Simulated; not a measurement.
Runs of the program on SrCu2As2. Symmetry: I4/mmm, No. 139, tetragonal system. Conventional cell: a = 4.186 Å, b = 4.186 Å, c = 10.822 Å, α = 90.00°, β = 90.00°, γ = 90.00°. Sr (site symmetry 4/mmm) has 8 As at 3.28 Å and 8 Cu at 3.42 Å as nearest neighbours. As (site symmetry 4mm) is surrounded by 4 Cu at 2.46 Å and 1 As at 2.81 Å. Cu (site symmetry -4m2) is surrounded by 4 As at 2.46 Å. The cell is a database's computed one.

| task | level | spin | cell | k mesh | smearing | points for each segment of the path | gap on the mesh (eV) | pressure (GPa) | relaxed volume (Å³/atom) | largest force (eV/Å) |
| --- | --- | --- | --- | --- | --- | --- | --- | --- | --- | --- |
| band structure | LDA | off | as given | 9 × 9 × 9 | fermi-dirac 0.05 eV | 14 | none | -5.0 | - | (a) |
| band structure | PBE | SOC, no magnetisation | as given | 7 × 7 × 7 | fermi-dirac 0.05 eV | 14 | none | 2.0 | - | 0.14 |
| band structure | LDA | SOC, no magnetisation | as given | 7 × 7 × 7 | fermi-dirac 0.05 eV | 14 | none | -5.0 | - | 0.20 |
| band structure | PBE | off | as given | 9 × 9 × 9 | fermi-dirac 0.05 eV | 14 | none | 2.0 | - | 0.16 |
| band structure | PBEsol | off | as given | 9 × 9 × 9 | fermi-dirac 0.05 eV | 14 | none | (b) | - | 0.03 |
| single point | PBE | off | as given | 9 × 9 × 9 | gaussian 0.011 eV | - | none | 2.0 | - | 0.16 |
| relaxation of cell and atoms | PBE | off | relaxed | 9 × 9 × 9 | fermi-dirac 0.05 eV | - | - | 0.0 | (c) | - |
| relaxation of cell and atoms | PBEsol | off | relaxed | 9 × 9 × 9 | fermi-dirac 0.05 eV | - | - | 0.0 | 18.41 | - |
| relaxation of cell and atoms | LDA | off | relaxed | 9 × 9 × 9 | fermi-dirac 0.05 eV | - | none | 0.0 | 17.80 | - |

Alike in all rows: potentials or basis built-in PAW; cutoff (eV) 420.

Question: Estimate the missing entries.

Answer: (a) 0.18; (b) -2.2; (c) 19.45.

Caveats: the PAW data sets come from PBE, with cores solved anew for the run's functional, which leaves a small shift of forces and pressure (some runs); the plane-wave basis is chosen anew once the cell has moved, so the energies of steps on either side of that aren't comparable (some runs).

A k mesh can miss the band edges, and rows without SOC leave out spin-orbit coupling on As, Sr.

A gap of «none» marks a metal or a gap under the smearing width.

Cost: 9 timed runs behind this (inputs of 5 atoms) took 2.7 to 70 s of wall time each (median 14 s), on 2 threads of AMD EPYC 9R45 (Zen 5). Among them: PBE single point, 2.7 s; PBEsol band structure, 6.2 s; PBE band structure, 6.3 s; PBEsol cell relaxation, 14 s; LDA cell relaxation, 18 s; PBE band structure with spin-orbit coupling, 70 s. Launch command: `dft run input.yaml --threads 2 --pin off --max-ram 5632MiB --backend cpu --events-out ev --progress --plain --runs-dir out`. This isn't a like-for-like benchmark. The hosts were shared, so the times are rough. The program was a development build.
